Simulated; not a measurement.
**KBr with Na replacing K — gradients around a point defect**

Defect: Na replacing K, neutral cell, 32 atoms; a supercell of KBr (CsCl type, Pm-3m) built from a Materials Project structure (computed, not necessarily an observed phase), with the ions relaxed around the defect (PBE).

```cif
data_K15NaBr16
_symmetry_space_group_name_H-M 'Fm-3m'
_symmetry_Int_Tables_number 225
_cell_length_a 16.1740
_cell_length_b 16.1740
_cell_length_c 16.1740
_cell_angle_alpha 90.000
_cell_angle_beta 90.000
_cell_angle_gamma 90.000
loop_
_atom_site_label
_atom_site_type_symbol
_atom_site_symmetry_multiplicity
_atom_site_Wyckoff_symbol
_atom_site_fract_x
_atom_site_fract_y
_atom_site_fract_z
Na Na 4 a 0.0000 0.0000 0.0000
K2 K 24 d 0.0000 0.2500 0.2500
K5 K 8 c 0.2500 0.2500 0.2500
K8 K 24 e 0.2478 0.5000 0.5000
K12 K 4 b 0.5000 0.5000 0.5000
Br17 Br 32 f 0.1227 0.1227 0.1227
Br21 Br 32 f 0.3743 0.3743 0.3743
```

One atom of each set is listed; the run and its k-mesh use a cell of 32 atoms with edges of 11.44, 11.44, 11.44 Å.

Level of theory: DFT, PBE, plane waves and PAW, scalar-relativistic, 420 eV cutoff, Γ-centred 2×2×2 k-points, Fermi–Dirac smearing 0.01 eV.

C_Q = eQV_zz/h, which is 24.18 MHz for Q = 1 b and V_zz = 10²¹ V/m²; η = (V_xx − V_yy)/V_zz.

Moments used: Q(23Na) = 104.0 mb; Q(79Br) = 308.7 mb; Q(39K) = 60.30 mb.

(1) What gradients do the nuclei at and around the defect feel?

## Answers

(1) The run is not spin-polarised.

```json
{"site": "Na", "atoms alike": "1", "distance (Å)": "0.00", "V_zz (10²¹ V/m²)": "0.00", "η": "–", "C_Q (MHz)": "0"}
{"site": "Br17", "atoms alike": "8", "distance (Å)": "3.44", "V_zz (10²¹ V/m²)": "1.47", "η": "0.00", "C_Q (MHz)": "11.0"}
{"site": "K8", "atoms alike": "6", "distance (Å)": "4.01", "V_zz (10²¹ V/m²)": "-0.11", "η": "0.00", "C_Q (MHz)": "-0.166"}
{"site": "K2", "atoms alike": "6", "distance (Å)": "5.72", "V_zz (10²¹ V/m²)": "-0.074", "η": "0.68", "C_Q (MHz)": "-0.108"}
{"site": "Br21", "atoms alike": "8", "distance (Å)": "6.70", "V_zz (10²¹ V/m²)": "0.27", "η": "0.00", "C_Q (MHz)": "2.00"}
{"site": "K5", "atoms alike": "2", "distance (Å)": "7.00", "V_zz (10²¹ V/m²)": "0.00", "η": "–", "C_Q (MHz)": "0"}
{"site": "K12", "atoms alike": "1", "distance (Å)": "8.09", "V_zz (10²¹ V/m²)": "0.00", "η": "–", "C_Q (MHz)": "0"}
```

In the pure host every site is cubic and has no gradient, so all of these come from the defect and its images.

The impurity has 8 Br at 3.44 Å.

The defect repeats with the cell of 32 atoms, so it feels its images. K2, Br21, K5 and K12 lie about as near to a second image as to the first, so V_zz and η there (zeros too) aren't those beside a lone defect. The relaxation keeps the site symmetry m-3m of the start, so the impurity can't leave its site; a start off the site could end lower.

The relaxation (3 steps) took 82 s of wall time (82 s of CPU time) and 1.5 GiB at its peak, on 1 thread of Arm Neoverse V2 (aarch64; 8 cores open to the job, memory cap 3.0 GiB, no GPU), a shared host with a load of 0.3 a core.
